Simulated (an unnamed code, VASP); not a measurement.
## One calculation of Li2S, two programs

```xyz
3
Lattice="0.0000 2.9829 2.9829 2.9829 0.0000 2.9829 2.9829 2.9829 0.0000" Properties=species:S:1:pos:R:3 pbc="T T T"
Li    1.4914    1.4914    1.4914
Li    4.4743    4.4743    4.4743
S     0.0000    0.0000    0.0000
```

Alike in both runs: task single point; functional PBE; k mesh 8 × 8 × 8; occupations gaussian, width 0.02 eV; no spin polarisation.

|  | VASP | unnamed code |
| --- | --- | --- |
| version | VASP 6.6.1 | unnamed code |
| potentials or method | VASP PAW PBE potentials, release 64 (Li_sv, S) | scalar-relativistic, plane waves, PAW |
| plane-wave cutoff (eV) | 520 | 420 |
| valence electrons in the cell | 12 | 12 |

```csv
,VASP,unnamed code,unnamed code less VASP
gap on the k mesh at the Fermi level (eV),3.45,3.45,+0.003
least direct gap on the mesh (eV),3.62,3.61,-0.009
```

With one functional, cell and mesh, what is left measures potentials, basis and numerics.

 A k mesh can miss the band edges.
